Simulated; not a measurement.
Runs of the program on Ti2Te2P. It takes space group R-3m (No. 166, trigonal). Conventional cell: a = 3.650 Å, b = 3.650 Å, c = 29.833 Å, α = 90.00°, β = 90.00°, γ = 120.00°. Te (site symmetry 3m) is surrounded by 3 Ti at 2.78 Å. Ti (site symmetry 3m) is surrounded by 3 P at 2.49 Å and 3 Te at 2.78 Å. Around P (site symmetry -3m) lie 6 Ti at 2.49 Å. The cell is a database's computed one.

| task | level | U | hubbard projectors | double counting | points for each segment of the path | gap on the mesh (eV) | pressure (GPa) | largest force (eV/Å) |
| --- | --- | --- | --- | --- | --- | --- | --- | --- |
| single point | PBEsol+U | Ti d U = 6 eV | ortho-atomic (the default) | fll (the default) | - | none | (d) | (a) |
| single point | PBEsol | - | - | - | - | none | -3.1 | 0.19 |
| band structure | PBEsol | - | - | - | 14 | none | -3.1 | 0.19 |
| single point | PBEsol+U | Ti d U = 2 eV | ortho-atomic (the default) | fll (the default) | - | none | -1.7 | 0.05 |
| single point | PBEsol+U | Ti d U = 4 eV | ortho-atomic (the default) | fll (the default) | - | none | -0.1 | 0.12 |
| single point | PBEsol+U | Ti d U = 3 eV | ortho-atomic (the default) | fll (the default) | - | none | -0.9 | 0.03 |
| single point | PBEsol+U | Ti d U = 5 eV | ortho-atomic (the default) | fll (the default) | - | none | 0.8 | (c) |
| single point | PBEsol+U | Ti d U = 8 eV | ortho-atomic (the default) | fll (the default) | - | none | (b) | 1.30 |

Alike in all rows: potentials or basis built-in PAW; no spin polarisation; cell as given; k mesh 6 × 6 × 6; cutoff (eV) 420; smearing fermi-dirac 0.05 eV.

Task: Estimate the missing entries.

Result: (a) 0.31; (b) 10.6; (c) 0.21; (d) 1.9.

Caveats: the PAW data sets come from PBE, with cores solved anew for the run's functional, which leaves a small shift of forces and pressure; U without spin polarisation on a metal has little footing (some runs); the U is typed as a test and isn't derived for this compound (some runs); spin-orbit coupling is left out, which moves the levels of the heavy elements (some runs); forces of over 1 eV/Å show positions far from the minimum, so gaps and moduli don't describe the material at rest (some runs).

A k mesh can miss the band edges, and the runs leave out spin-orbit coupling on Te.

A gap of «none» marks a metal or a gap under the smearing width.

Runs at the PBE level aren't shown here.

Wall-clock times with 5 atoms in the input: PBEsol single point, 6.7 s; PBEsol+U single point (6 runs), 8.7 to 14 s each; PBEsol band structure, 16 s. They ran on 2 threads of Arm Neoverse V1. Launch command: `dft run input.yaml --threads 2 --pin off --max-ram 5632MiB --backend cpu --events-out ev --progress --plain --runs-dir out`. The times give a sense of scale, and aren't a controlled comparison. The hosts were shared, and the program was a development build.
